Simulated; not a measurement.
**Be2C: the band gap up the ladder of functionals**

An exercise on one series of results from a longer session: the logs are not shown, and one member is left open.

The runs shown are made with an electronic-structure code. PAW datasets, plane waves. Spin-unpolarised throughout; all numbers are computed.

### The cell

The cell was relaxed beforehand with r2SCAN.

Space group Fm-3m (No. 225), cubic; conventional cell a = 4.321 Å, 6.72 Å³ an atom. Near Be stand 4 C at 1.87 Å; near C stand 8 Be at 1.87 Å.

Structure file:

Space group Fm-3m (No. 225). a = 4.321 Å, b = 4.321 Å, c = 4.321 Å, α = 90.00°, β = 90.00°, γ = 90.00°
| atom | site | symmetry | x | y | z |
| --- | --- | --- | --- | --- | --- |
| Be | 8c | -43m | 0.2500 | 0.2500 | 0.7500 |
| C | 4a | m-3m | 0.0000 | 0.0000 | 0.0000 |

Set-up of the first run:

Contents of input.yaml:

```yaml
crystal:
  lattice:
    - [0.0, 2.1604856485, 2.1604856485]
    - [2.1604856485, 0.0, 2.1604856485]
    - [2.1604856485, 2.1604856485, 0.0]
  atoms:
    - { symbol: Be, position: [0.75, 0.75, 0.75] }
    - { symbol: Be, position: [0.25, 0.25, 0.25] }
    - { symbol: C, position: [0.0, 0.0, 0.0] }
kpoints:
  mp_grid: { grid: [10, 10, 10] }
  band_path:
    path:
      - [[0.0, 0.0, 0.0], [0.5, 1.621426309925e-35, 0.5], [0.625, 0.25, 0.625]]
      - [[0.375, 0.375, 0.75], [0.0, 0.0, 0.0], [0.5, 0.5, 0.5], [0.5, 0.25, 0.75], [0.5, 1.621426309925e-35, 0.5]]
    npoints: 10
hamiltonian:
  xc: pbe
scf:
  occupations: { method: fermi_dirac, width: 0.02 }
  n_extra_bands: 4
output:
  forces: true
  stress: true
  eigenvalues: true
```

The run is started by

```sh
> dft run input.yaml --threads 2 --pin off --max-ram 2211MiB --backend cpu --events-out ev --progress --plain --runs-dir out
```

Among the steps run: PBE band path; Single point with r2SCAN; HSE06 at the same geometry; Single point with PBE0; LDA at the same geometry; G0W0 on PBE; Quasiparticle levels, G0W0@PBE; Single point with DDH-PBE0; Single point with r2SCAN0; Hartree-Fock at the same geometry.

One of the session's tables, all rows but one given; the rest of the session is left out.

| level | gap (eV) |
| --- | --- |
| PBE | 1.17 |
| r2SCAN | 1.53 |
| HSE06 | 1.91 |
| PBE0 | 2.60 |
| LDA | ? |
| G0W0@PBE (60 empty bands) | 1.86 |
| G0W0@PBE (149 empty bands) | 2.00 |
| DDH-PBE0 | 1.98 |
| r2SCAN0 | 2.81 |
| Hartree-Fock | 7.86 |

Estimate the missing values for LDA.

**Answer.** gap (eV): 1.19. In the column «gap (eV)» it lies between PBE (1.17) and r2SCAN (1.53).

Meshes: PBE 10×10×10, r2SCAN 10×10×10, HSE06 8×8×8, PBE0 8×8×8, LDA 10×10×10, DDH-PBE0 8×8×8, r2SCAN0 8×8×8, Hartree-Fock 8×8×8

In words: PBE gives the least gap, 1.17 eV, and Hartree-Fock the largest, 7.86 eV. PBE reaches 59 % of the G0W0@PBE value, and r2SCAN 76 %. PBE0 lies 0.69 eV above HSE06, which differs from it by screening the long-range exchange. Hartree-Fock lies above G0W0@PBE by 5.9 eV. The G0W0 figures hold for the stated bands, cutoff and mesh and aren't extrapolated.

Limits of these values: Warnings in the runs' records: stress scf threshold loose, stress exchange threshold loose.

Run times: 10 timed runs behind this (inputs of 3 atoms) took 0.58 to 39 s of wall time each (median 24 s), on 2 threads of Arm Neoverse V1. Among them: LDA single point, 0.58 s; PBE band structure, 0.69 s; r2SCAN single point, 1.2 s; PBE0 single point, 24 s; HSE06 single point, 24 s; r2SCAN0 single point, 39 s. Each time covers all that its run computed. The hosts were shared, and the program was a development build.
